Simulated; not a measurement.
TiNi under changes of volume

One of the cells (13.340 Å³/atom); the others are scaled copies at fixed shape and fractional positions:

```xyz
2
Lattice="2.9881 0.0000 0.0000 0.0000 2.9881 0.0000 0.0000 0.0000 2.9881" Properties=species:S:1:pos:R:3 pbc="T T T"
Ni    0.0000    0.0000    0.0000
Ti    1.4940    1.4940    1.4940
```

The cell comes from a database or a generator and needn't be the stable form of this composition.

| Item | Value |
| --- | --- |
| Program | unnamed code |
| Functional | PBEsol |
| Potentials or basis | JTH PAW |
| Cutoff | 2400 eV (not typed: the program's choice for these potentials) |
| k mesh | 9 × 9 × 9 |
| Occupations | fermi-dirac, width 0.05 eV |
| Spin | collinear spin, ferromagnetic start |
| Starting moments | [1.0, 1.0] μB |

| volume (Å³/atom) | energy over the lowest point (meV/atom) | pressure (GPa) |
| --- | --- | --- |
| 12.539 | 15.96 | 9.1 |
| 12.806 | 4.60 | 4.8 |
| 13.073 | 0.00 | 1.0 |
| 13.340 | 1.48 | -2.5 |
| 13.606 | ? | ? |
| 13.873 | 20.30 | -8.4 |
| 14.140 | 36.58 | -10.9 |

Question: What does the run at 13.606 Å³/atom give?

Answer: Energy over the lowest point 8.43 meV/atom; pressure -5.6 GPa.

Worked out: A Birch-Murnaghan fit of order 3 (a polynomial in V^(-2/3)) to the other rows has its minimum at 13.14 Å³/atom with B0 = V·E''(V) = 175 GPa and B' = 4.2. It gives 8.42 meV/atom at 13.606 Å³/atom, against the run's 8.43, and -dE/dV = -5.7 GPa, against -5.6.

Energies are extrapolated to zero smearing.

Caveats: the starting moments weren't kept.

Timing: 7 timed runs behind this (PBEsol single point; inputs of 2 atoms) took 8.6 to 29 s of wall time each (median 10 s), on 2 threads of Intel Xeon Platinum 8488C (Sapphire Rapids). Launch command: `dft run input.yaml --threads 2 --pin off --max-ram 5632MiB --backend cpu --events-out ev --progress --plain --runs-dir out`. The hosts were shared, and the program was a development build.
